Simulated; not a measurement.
A (001) slab of HfSi (Pnma (No. 62)), 12 planes, outer planes HfSi (top) and HfSi (bottom), with 24 atoms (Hf12Si12) in a surface cell of A = 25.233 Å², as cut from the bulk:

```xyz
24
Lattice="3.7276 0.0000 0.0000 0.0000 6.7692 0.0000 0.0000 0.0000 29.1828" Properties=species:S:1:pos:R:3 pbc="T T T"
Hf    0.9319    2.1965    7.5000
Si    2.7957    0.2925    7.5720
Si    2.7957    3.6771    8.7037
Hf    0.9319    5.5811    8.7757
Hf    2.7957    1.1882   10.0814
Si    0.9319    3.0921   10.1534
Si    0.9319    6.4767   11.2852
Hf    2.7957    4.5728   11.3572
Hf    0.9319    2.1965   12.6628
Si    2.7957    0.2925   12.7348
Si    2.7957    3.6771   13.8666
Hf    0.9319    5.5811   13.9386
Hf    2.7957    1.1882   15.2443
Si    0.9319    3.0921   15.3163
Si    0.9319    6.4767   16.4480
Hf    2.7957    4.5728   16.5200
Hf    0.9319    2.1965   17.8257
Si    2.7957    0.2925   17.8977
Si    2.7957    3.6771   19.0294
Hf    0.9319    5.5811   19.1014
Hf    2.7957    1.1882   20.4071
Si    0.9319    3.0921   20.4791
Si    0.9319    6.4767   21.6109
Hf    2.7957    4.5728   21.6828
```

Level of theory: DFT LDA, scalar-relativistic, plane waves, PAW. Plane waves to 420 eV, a k mesh through Γ of 9×5×1 on the computed 24-atom cell and Gaussian smearing (0.10 eV); no spin polarisation. The cell repeats along c with a dipole correction in the vacuum.

Against the same 24 atoms in the bulk, the slab as cut lies 7.701 eV higher and the relaxed slab 7.111 eV higher.

**Question.** Work out the surface energy before and after relaxation.

**Answer.** The slab has two faces, so γ = (E_slab − N·E_bulk)/(2A), the mean of both. As cut: 7.701/(2 × 25.233) = 0.1526 eV/Å², and 1 eV/Å² = 16.02 J/m², so γ = 2.44 J/m². Relaxed: 7.111/(2 × 25.233) = 0.1409 eV/Å² = 2.26 J/m². Relaxation recovers 8 % of the cost of cutting.

**Question.** What is the ideal work of this cut, per area?

**Answer.** Griffith's ideal work is 2γ: 4.89 J/m² if the new faces stay rigid, 4.51 J/m² if they relax. Other cuts parallel to this plane can cost less. One thickness was run, 12 planes, so γ can still shift with it.

Wall times, where recorded: LDA single point (2 runs, 8 to 24 atoms), 14 s to 2.5 min each on 4 threads of Intel Xeon Platinum 8259CL (Skylake/Cascade Lake); LDA cell relaxation (8 atoms), 3 min on 8 threads of AMD EPYC (Zen 3); LDA relaxation (24 atoms), 12 min on 4 threads of Intel Xeon Platinum 8259CL (Skylake/Cascade Lake). Launch command of the longest: `dft run input.yaml --threads 4 --pin off --max-ram 8192MiB --backend cpu --events-out ev --progress --plain --runs-dir out`. The times give a sense of scale, and aren't a controlled comparison. The hosts were shared, so the times are rough. The program was a development build.
